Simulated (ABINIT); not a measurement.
CsGeBr3, 5 atoms in the cell. The structure is trigonal, space group R3m (No. 160). The conventional cell has a = 7.939 Å, b = 7.939 Å, c = 10.005 Å, α = 90.00°, β = 90.00°, γ = 120.00°. Cs (site symmetry 3m) has 12 Br at 3.97 to 4.09 Å as nearest neighbours. Br (site symmetry m) is surrounded by 1 Ge at 2.55 Å. Around Ge (site symmetry 3m) lie 3 Br at 2.55 Å. The cell comes from a database or a generator and needn't be the stable form of this composition.

| Property | Result |
| --- | --- |
| Program | ABINIT 10.8.3 (patched build) |
| Task | one-shot levels of the hybrid PBE0 |
| Functional | LDA |
| Potentials or basis | PseudoDojo NC SR LDA v0.4.1 standard |
| Cutoff | 952 eV |
| k mesh | 3 × 3 × 3 |
| Occupations | fixed |
| Spin | no spin polarisation |
| Bands in the sums | 30 |
| One-shot functional | PBE0 |

Potentials or basis: PseudoDojo NC SR LDA v0.4.1 standard.

Run with:

```sh
$ abinit run.abi > log 2>&1
```

Hardware: 1 thread of Intel(R) Xeon(R) 6975P-C (Granite Rapids), with other jobs on the host.

**Question.** Estimate the wall time of this run.

**Answer.** It took 6 min on 1 thread of Intel(R) Xeon(R) 6975P-C (Granite Rapids) (shared host), peak memory 0.84 GiB. Counts: scf iterations 24, mpi ranks 1, k points 6, bands 34, plane waves 12164.
